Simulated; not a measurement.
An input for NaVSiCO₇

```yaml
crystal:
  lattice:
    - [5.407741, 0.0, 0.0]
    - [0.0, 6.426129, 0.0]
    - [-0.515931, 0.0, 9.047669]
  atoms:
    - { symbol: Na, position: [0.235183, 0.514186, 0.776121] }
    - { symbol: Na, position: [0.764817, 0.014186, 0.223879] }
    - { symbol: V, position: [0.798197, 0.234085, 0.656224] }
    - { symbol: V, position: [0.201803, 0.734085, 0.343776] }
    - { symbol: Si, position: [0.724765, 0.740158, 0.561955] }
    - { symbol: Si, position: [0.275235, 0.240158, 0.438045] }
    - { symbol: C, position: [0.722359, 0.25654, 0.919886] }
    - { symbol: C, position: [0.277641, 0.75654, 0.080114] }
    - { symbol: O, position: [0.31018, 0.755489, 0.946863] }
    - { symbol: O, position: [0.943124, 0.250418, 0.859828] }
    - { symbol: O, position: [0.54666, 0.259529, 0.811161] }
    - { symbol: O, position: [0.786356, 0.953103, 0.658636] }
    - { symbol: O, position: [0.794851, 0.540125, 0.662333] }
    - { symbol: O, position: [0.105179, 0.254367, 0.583502] }
    - { symbol: O, position: [0.431001, 0.744149, 0.501902] }
    - { symbol: O, position: [0.568999, 0.244149, 0.498098] }
    - { symbol: O, position: [0.894821, 0.754367, 0.416498] }
    - { symbol: O, position: [0.205149, 0.040125, 0.337667] }
    - { symbol: O, position: [0.213644, 0.453103, 0.341364] }
    - { symbol: O, position: [0.45334, 0.759529, 0.188839] }
    - { symbol: O, position: [0.056876, 0.750418, 0.140172] }
    - { symbol: O, position: [0.68982, 0.255489, 0.053137] }
kpoints:
  mp_grid: { grid: [4, 3, 3] }
scf:
  occupations: { method: fermi_dirac, width: 0.02 }
  max_iter: 1
hamiltonian:
  xc: pbe
  pseudopotentials: { kind: paw }
output:
  forces: true
  stress: true
  populations: true
  efg:
    quadrupole_moments_barn: { Na: 0.104, V: -0.052, O: -0.02558 }
    contact_densities: true
```

```sh
dft run input.yaml --threads 1 --pin off --max-ram 2560MiB --backend cpu --events-out ev --progress --plain --runs-dir out
```

Question: What happens when this input is run?

Answer: The calculation stopped without meeting its thresholds. The input holds a cap of too few SCF iterations. The program says:

```
Error: did not converge after 1 iterations: dr2 = 2.76e-1 (threshold 1.00e-7), under the density mixer `msr1`, which `scf.mixing.algorithm: auto` chose by the deck's other keys (type `scf.mixing.algorithm: msr1` to keep it); raise `scf.max_iter`, which need not help a stalled SCF, or adjust the mixing (`scf.mixing`) or, under a smearing, its width (`scf.occupations.width`, in either direction: another width is another result) …
```

```
SCF iter   1: F=—  HF=-18526.138829 eV  |F-HF|=—  |Δ(HF+E_count)|=         —  Δρ=7.81e-3  dr2=2.76e-1  ethr=1.77e-3  ⟨swp⟩=9.4  Hψ=13663  notcnv=0
```

Against a sound input the change was `scf.max_iter`: not typed → 1.

With the sound settings the run converges and gives V_zz (10²¹ V/m²) Na 1.33 (η 0.84), V 2.68 (η 0.31), Si -2.31 (η 0.41), C 2.14 (η 0.71), O9 -12.33 (η 0.48), O10 8.97 (η 0.32), among others; a site carries the number of its first atom in the input. The largest force is 0.6 eV/Å, so the atoms aren't at the calculated equilibrium and relaxing them would move these values.

Run times: of two timed runs behind this (inputs of 22 atoms; 1 unconverged or failed), the shorter lasted 8.9 s of wall time and the longer 22 s, on one thread of AMD EPYC 9R45 (Zen 5). The hosts were shared, so the times are rough. The program was a development build.
